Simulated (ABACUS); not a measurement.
# Ge (Fd-3m) in ABACUS: notebook, part 2 of 2

ABACUS 3.10.1. Earlier steps stand in the parts before.

## 3. Equation of state, BLYP, 21.28 Å³/atom (volume scaled by 0.94)

Contents of run_abacus.py:

```python
"""ABACUS run from a structure file: ASE reads it, the script writes STRU, KPT and INPUT."""
import re
import subprocess
import spglib
from ase import Atoms
from ase.io import read
from ase.units import Bohr

atoms = read("Ge.cif")
cell, frac, numbers = spglib.standardize_cell((atoms.cell[:], atoms.get_scaled_positions(), atoms.numbers), to_primitive=True, symprec=1e-4)
atoms = Atoms(numbers=numbers, cell=cell, scaled_positions=frac, pbc=True)  # the primitive cell
atoms = atoms[(-atoms.numbers).argsort(kind="stable")]  # ABACUS lists atoms element by element
pseudo = {'Ge': '32_Ge_14_2.2_2.3_pbe_n_v1.0.upf'}
orbital = {}
magmoms = None
kmesh = [6, 6, 6]
params = {
    'suffix': 'Ge',
    'calculation': 'scf',
    'basis_type': 'pw',
    'pseudo_dir': './',
    'symmetry': 1,
    'dft_functional': 'GGA_X_B88+GGA_C_LYP',
    'ecutwfc': 79,
    'pseudo_rcut': 10,
    'nspin': 1,
    'nbands': 18,
    'ks_solver': 'dav',
    'smearing_method': 'fd',
    'smearing_sigma': 0.00367493,
    'scf_thr': 1e-08,
    'scf_nmax': 100,
    'mixing_type': 'broyden',
    'mixing_beta': 0.7,
    'cal_force': 1,
    'cal_stress': 1,
    'kpar': 4,
}

symbols = atoms.get_chemical_symbols()
elements = list(dict.fromkeys(symbols))
lines = ["ATOMIC_SPECIES"] + [f"{e} {atoms.get_masses()[symbols.index(e)]:.4f} {pseudo[e]}" for e in elements]
if orbital:
    lines += ["", "NUMERICAL_ORBITAL"] + [orbital[e] for e in elements]
lines += ["", "LATTICE_CONSTANT", f"{1 / Bohr:.10f}", "", "LATTICE_VECTORS"]
lines += [" ".join(f"{x:.10f}" for x in v) for v in atoms.cell]
lines += ["", "ATOMIC_POSITIONS", "Direct"]
for e in elements:
    lines += ["", e, "0.0", str(symbols.count(e))]
    for i, p in enumerate(atoms.get_scaled_positions(wrap=False)):
        if symbols[i] == e:
            mag = "" if magmoms is None else " mag " + " ".join(str(x) for x in (magmoms[i] if isinstance(magmoms[i], list) else [magmoms[i]]))
            lines.append(" ".join(f"{x:.10f}" for x in p) + " 1 1 1" + mag)
open("STRU", "w").write("\n".join(lines) + "\n")
open("KPT", "w").write("K_POINTS\n0\nGamma\n%d %d %d 0 0 0\n" % tuple(kmesh))
open("INPUT", "w").write("INPUT_PARAMETERS\n" + "".join(f"{k:<20s}{v}\n" for k, v in params.items()))

done = subprocess.run(['mpirun', '-np', '4', 'abacus'])
if done.returncode:
    raise SystemExit(done.returncode)
log = open("OUT.Ge/running_scf.log").read()
print("final energy (eV):", re.findall(r"FINAL_ETOT_IS (\S+)", log))
```

Contents of Ge.cif:

```cif
data_Ge
_cell_length_a 5.54232188
_cell_length_b 5.54232188
_cell_length_c 5.54232188
_cell_angle_alpha 90.00000000
_cell_angle_beta 90.00000000
_cell_angle_gamma 90.00000000
_space_group_name_H-M_alt 'Fd-3m'
_space_group_name_Hall 'F 4d 2 3 -1d'
_space_group_IT_number 227
loop_
_space_group_symop_operation_xyz
'x,y,z'
'-y+1/4,x+1/4,z+1/4'
'-x,-y+1/2,z+1/2'
'y+3/4,-x+1/4,z+3/4'
'x,-y,-z'
'-y+1/4,-x+3/4,-z+3/4'
'-x,y+1/2,-z+1/2'
'y+3/4,x+3/4,-z+1/4'
'z,x,y'
'z+1/4,-y+1/4,x+1/4'
'z+1/2,-x,-y+1/2'
'z+3/4,y+3/4,-x+1/4'
'-z,x,-y'
'-z+3/4,-y+1/4,-x+3/4'
'-z+1/2,-x,y+1/2'
'-z+1/4,y+3/4,x+3/4'
'y,z,x'
'x+1/4,z+1/4,-y+1/4'
'-y+1/2,z+1/2,-x'
'-x+1/4,z+3/4,y+3/4'
'-y,-z,x'
'-x+3/4,-z+3/4,-y+1/4'
'y+1/2,-z+1/2,-x'
'x+3/4,-z+1/4,y+3/4'
'-x+1/4,-y+1/4,-z+1/4'
'y,-x,-z'
'x+1/4,y+3/4,-z+3/4'
'-y+1/2,x,-z+1/2'
'-x+1/4,y+1/4,z+1/4'
'y,x+1/2,z+1/2'
'x+1/4,-y+3/4,z+3/4'
'-y+1/2,-x+1/2,z'
'-z+1/4,-x+1/4,-y+1/4'
'-z,y,-x'
'-z+3/4,x+1/4,y+3/4'
'-z+1/2,-y+1/2,x'
'z+1/4,-x+1/4,y+1/4'
'z+1/2,y,x+1/2'
'z+3/4,x+1/4,-y+3/4'
'z,-y+1/2,-x+1/2'
'-y+1/4,-z+1/4,-x+1/4'
[... 89 lines left out ...]
'-z+1/4,x+1/4,y+1/4'
'-z,-y+1/2,x+1/2'
'z+3/4,-x+1/4,y+3/4'
'z,y,x'
'z+1/4,x+1/4,-y+1/4'
'z+1/2,-y+1/2,-x'
'-y+3/4,-z+1/4,-x+3/4'
'-x+1/2,-z,y+1/2'
'y+1/4,-z+3/4,x+3/4'
'x+1/2,-z+1/2,-y'
'y+3/4,z+1/4,-x+3/4'
'x,z+1/2,y+1/2'
'-y+1/4,z+3/4,x+3/4'
'-x,z,-y'
'x+1/2,y+1/2,z'
'-y+3/4,x+3/4,z+1/4'
'-x+1/2,-y,z+1/2'
'y+1/4,-x+3/4,z+3/4'
'x+1/2,-y+1/2,-z'
'-y+3/4,-x+1/4,-z+3/4'
'-x+1/2,y,-z+1/2'
'y+1/4,x+1/4,-z+1/4'
'z+1/2,x+1/2,y'
'z+3/4,-y+3/4,x+1/4'
'z,-x+1/2,-y+1/2'
'z+1/4,y+1/4,-x+1/4'
'-z+1/2,x+1/2,-y'
'-z+1/4,-y+3/4,-x+3/4'
'-z,-x+1/2,y+1/2'
'-z+3/4,y+1/4,x+3/4'
'y+1/2,z+1/2,x'
'x+3/4,z+3/4,-y+1/4'
'-y,z,-x'
'-x+3/4,z+1/4,y+3/4'
'-y+1/2,-z+1/2,x'
'-x+1/4,-z+1/4,-y+1/4'
'y,-z,-x'
'x+1/4,-z+3/4,y+3/4'
'-x+3/4,-y+3/4,-z+1/4'
'y+1/2,-x+1/2,-z'
'x+3/4,y+1/4,-z+3/4'
'-y,x+1/2,-z+1/2'
'-x+3/4,y+3/4,z+1/4'
'y+1/2,x,z+1/2'
'x+3/4,-y+1/4,z+3/4'
'-y,-x,z'
'-z+3/4,-x+3/4,-y+1/4'
'-z+1/2,y+1/2,-x'
'-z+1/4,x+3/4,y+3/4'
'-z,-y,x'
'z+3/4,-x+3/4,y+1/4'
'z,y+1/2,x+1/2'
'z+1/4,x+3/4,-y+3/4'
'z+1/2,-y,-x+1/2'
'-y+3/4,-z+3/4,-x+1/4'
'-x+1/2,-z+1/2,y'
'y+1/4,-z+1/4,x+1/4'
'x+1/2,-z,-y+1/2'
'y+3/4,z+3/4,-x+1/4'
'x,z,y'
'-y+1/4,z+1/4,x+1/4'
'-x,z+1/2,-y+1/2'
loop_
_atom_site_label
_atom_site_type_symbol
_atom_site_symmetry_multiplicity
_atom_site_Wyckoff_symbol
_atom_site_fract_x
_atom_site_fract_y
_atom_site_fract_z
_atom_site_occupancy
Ge1 Ge 8 a 0.2500000000 0.2500000000 0.2500000000 1
```

Potentials or basis: SPMS ONCV 1.0 PBE, plane waves.

Launch:

```console
$ OMP_NUM_THREADS=1 python run_abacus.py > log
```

running log:

```text
ABACUS v3.10.1

               Atomic-orbital Based Ab-initio Computation at UStc

 ------------------------------------------------------------------------------------

 READING GENERAL INFORMATION
                           global_out_dir = OUT.Ge/
                           global_in_card = INPUT
                               pseudo_dir = ./
                              orbital_dir =
                                    DSIZE = 4
                                    GSIZE = 1

 READING UNITCELL INFORMATION
                                    ntype = 1
                  lattice constant (Bohr) = 1.88973
              lattice constant (Angstrom) = 1

 READING ATOM TYPE 1
                               atom label = Ge
                      L=0, number of zeta = 1
                      L=1, number of zeta = 1
                      L=2, number of zeta = 1
             number of atom for this type = 2

                        TOTAL ATOM NUMBER = 2
DIRECT COORDINATES
    atom                   x                   y                   z     mag                  vx                  vy                  vz
taud_Ge1            0.2500000000        0.2500000000        0.2500000000  0.0000        0.0000000000        0.0000000000        0.0000000000
taud_Ge2            0.0000000000        0.0000000000        0.0000000000  0.0000        0.0000000000        0.0000000000        0.0000000000

                          Volume (Bohr^3) = 287.218
                             Volume (A^3) = 42.5613

 Lattice vectors: (Cartesian coordinate: in unit of a_0)
                   +0            +2.77116            +2.77116
             +2.77116                  +0            +2.77116
             +2.77116            +2.77116                  +0
 Reciprocal vectors: (Cartesian coordinate: in unit of 2 pi/a_0)
             -0.18043            +0.18043            +0.18043
             +0.18043            -0.18043            +0.18043
             +0.18043            +0.18043            -0.18043
 The esolver type has been set to : ksdft_pw

                PAO radial cut off (Bohr) = 10

 Read in pseudopotential file is 32_Ge_14_2.2_2.3_pbe_n_v1.0.upf
                     pseudopotential type = NC
          exchange-correlation functional = PBE
                 nonlocal core correction = 1
                        valence electrons = 14
                                     lmax = 2
                           number of zeta = 3
                     number of projectors = 6
                           L of projector = 0
                           L of projector = 0
                           L of projector = 1
                           L of projector = 1
                           L of projector = 2
                           L of projector = 2
 XC functional updated to : GGA_X_B88+GGA_C_LYP
          exchange-correlation functional = GGA_X_B88+GGA_C_LYP
     initial pseudo atomic orbital number = 18

 SETUP THE ELECTRONS NUMBER
            electron number of element Ge = 14
      total electron number of element Ge = 28
            AUTOSET number of electrons:  = 28
                           occupied bands = 14
                                   NBANDS = 18
                                   NLOCAL = 18

%%%%%%%%%%%%%%%%%%%%%%%%%%%%%%%%%%%%%%%%%%%%%%%%%%%%%%%%%%%%%%%%%%%%%%%%%%%%%%%%%%%%%%%%%%%%%%%%%%%%%%%%%%
[... 120 lines left out ...]
                    number of plane waves = 4015
                         number of sticks = 337

 PARALLEL PW FOR WAVE FUNCTIONS
     PROC   COLUMNS(POT)             PW
        1            337           4015
 --------------- sum -------------------
        1            337           4015

 SETUP NONLOCAL PSEUDOPOTENTIALS IN PLANE WAVE BASIS
 Ge non-local projectors:
 projector 1 L=0
 projector 2 L=0
 projector 3 L=1
 projector 4 L=1
 projector 5 L=2
 projector 6 L=2
      TOTAL NUMBER OF NONLOCAL PROJECTORS = 36

 Init Non-Local PseudoPotential table :
 Init Non-Local-Pseudopotential done.

                                     npwx = 3479

 Make real space PAO into reciprocal space.
       max mesh points in Pseudopotential = 1001
     dq(describe PAO in reciprocal space) = 0.01
                                    max q = 1071

 number of pseudo atomic orbitals for Ge is 3
WARNING: norm of atomic wavefunction # 3 of atomic type Ge is 0.999795, renormalized

 -------------------------------------------
 SELF-CONSISTENT
 -------------------------------------------
                                 init_chg = atomic

 PW ALGORITHM --------------- ION=   1  ELEC=   1--------------------------------
 Notice: Threshold on eigenvalues was too large.
 hsover_error=0.28 > DRHO=0.0488231
 Origin diag ethr = 0.01
 New diag ethr = 0.000174368

 Density error is 0.0491559964157
                          Error Threshold = 0.000174368209434
----------------------------------------------------------
     Energy           Rydberg                 eV
----------------------------------------------------------
 E_KohnSham     -321.2838655011      -4371.2912462808
 E_Harris       -320.3636369397      -4358.7708943837
 E_Fermi        0.8607026896         11.7104608624
----------------------------------------------------------
[... 51 lines left out ...]
 Density error is 5.79107393414e-09
                          Error Threshold = 4.3836986745e-10
----------------------------------------------------------
     Energy           Rydberg                 eV
----------------------------------------------------------
 E_KohnSham     -321.2847955286      -4371.3038999536
 E_KS(sigma->0) -321.2847846577      -4371.3037520480
 E_Harris       -321.2849836688      -4371.3064597328
 E_band         -15.1171912927       -205.6799393364
 E_one_elec     -133.5942695732      -1817.6432863433
 E_Hartree      84.7594262815        1153.2111566400
 E_xc           -70.8333944547       -963.7377732656
 E_Ewald        -201.6165360405      -2743.1337011734
 E_entropy(-TS) -0.0000217417        -0.0002958112
 E_descf        0.0000000000         0.0000000000
 E_exx          0.0000000000         0.0000000000
 E_Fermi        0.8907373265         12.1191030618
----------------------------------------------------------

 charge density convergence is achieved
 final etot is -4371.3039 eV
 EFERMI = 12.119103062 eV

 STATE ENERGY(eV) AND OCCUPATIONS    NSPIN == 1
 1/4 kpoint (Cartesian) = 0.0000 0.0000 0.0000 (3479 pws)
       1       -12.8843     0.00925926
       2       -12.8843     0.00925926
       3       -12.8843     0.00925926
       4       -12.8348     0.00925926
       5       -12.8348     0.00925926
       6       -12.5902     0.00925926
[... 59 lines left out ...]
       6       -12.6218      0.0370370
[... 10 lines left out ...]
      17        15.7992    4.01131e-34
      18        19.4399    9.56730e-66

------------------------------------------------------------------------------------------
 TOTAL-FORCE (eV/Angstrom)
------------------------------------------------------------------------------------------
                       Ge1         0.0000000000         0.0000000000         0.0000000000
                       Ge2         0.0000000000         0.0000000000         0.0000000000
------------------------------------------------------------------------------------------

----------------------------------------------------------------
 TOTAL-STRESS (KBAR)
----------------------------------------------------------------
       113.6161038563        -0.0000000000        -0.0000000000
         0.0000000000       113.6161038563        -0.0000000000
         0.0000000000        -0.0000000000       113.6161038563
----------------------------------------------------------------
 TOTAL-PRESSURE: 113.616104 KBAR

 --------------------------------------------
 !FINAL_ETOT_IS -4371.3038999535683615 eV
 --------------------------------------------
```

Results:

```yaml
Free_energy: -4371.3039 eV
Pressure: 11.4 GPa
Band_gap_on_the_k_mesh: 0.41 eV, indirect (least direct gap 0.45 eV)
```

Caveat: the potentials were made for another functional, which shifts forces and pressure.

## 4. Equation of state, BLYP, 22.19 Å³/atom (volume scaled by 0.98)

run_abacus.py is that of step 3.

Changes to Ge.cif since step 3:

```diff
@@ -1,5 +1,5 @@
 data_Ge
-_cell_length_a 5.54232188
-_cell_length_b 5.54232188
-_cell_length_c 5.54232188
+_cell_length_a 5.61984691
+_cell_length_b 5.61984691
+_cell_length_c 5.61984691
 _cell_angle_alpha 90.00000000
```

Launch:

```console
$ OMP_NUM_THREADS=1 python run_abacus.py > log
```

It converged, with:

```yaml
Free_energy: -4371.4100 eV
Pressure: 7.6 GPa
Band_gap_on_the_k_mesh: none (metal or under the smearing width)
```

Caveat: the potentials were made for another functional, which shifts forces and pressure.

## 5. Equation of state, BLYP, 23.09 Å³/atom (volume scaled by 1.02)

run_abacus.py is that of step 4.

Changes to Ge.cif since step 4:

```diff
@@ -1,5 +1,5 @@
 data_Ge
-_cell_length_a 5.61984691
-_cell_length_b 5.61984691
-_cell_length_c 5.61984691
+_cell_length_a 5.69529010
+_cell_length_b 5.69529010
+_cell_length_c 5.69529010
 _cell_angle_alpha 90.00000000
```

Launch:

```console
$ OMP_NUM_THREADS=1 python run_abacus.py > log
```

Results (log left out):

```
Free energy            : -4371.4784 eV
Pressure               : 4.5 GPa
Band gap on the k mesh : none (metal or under the smearing width)
```

Caveat: the potentials were made for another functional, which shifts forces and pressure.

## 6. Equation of state, BLYP, 24.00 Å³/atom (volume scaled by 1.06)

run_abacus.py is that of step 5.

Changes to Ge.cif since step 5:

```diff
@@ -1,5 +1,5 @@
 data_Ge
-_cell_length_a 5.69529010
-_cell_length_b 5.69529010
-_cell_length_c 5.69529010
+_cell_length_a 5.76878582
+_cell_length_b 5.76878582
+_cell_length_c 5.76878582
 _cell_angle_alpha 90.00000000
```

Potentials or basis: SPMS ONCV 1.0 PBE, plane waves.

Launch:

```console
$ OMP_NUM_THREADS=1 python run_abacus.py > log
```

It converged, with:

```
Free energy            : -4371.5149 eV
Pressure               : 2.0 GPa
Band gap on the k mesh : none (metal or under the smearing width)
```

Caveat: the potentials were made for another functional, which shifts forces and pressure.

## 7. Equation of state, BLYP

Potentials or basis: SPMS ONCV 1.0 PBE, plane waves.

No new run: the results of the series are fitted here.

What came out:

```
Equilibrium volume : 24.81 Å³/atom (rough: see the caveat)
Bulk modulus       : 56 GPa (rough)
```

Energy against volume, from the lowest point:
```tsv
volume (Å³/atom)	energy (meV/atom)
21.281	105.52
22.186	52.48
23.092	18.29
23.997	0.00
```

Caveat: the minimum lies near or beyond the end of the volumes run; the potentials were made for another functional, which shifts forces and pressure.
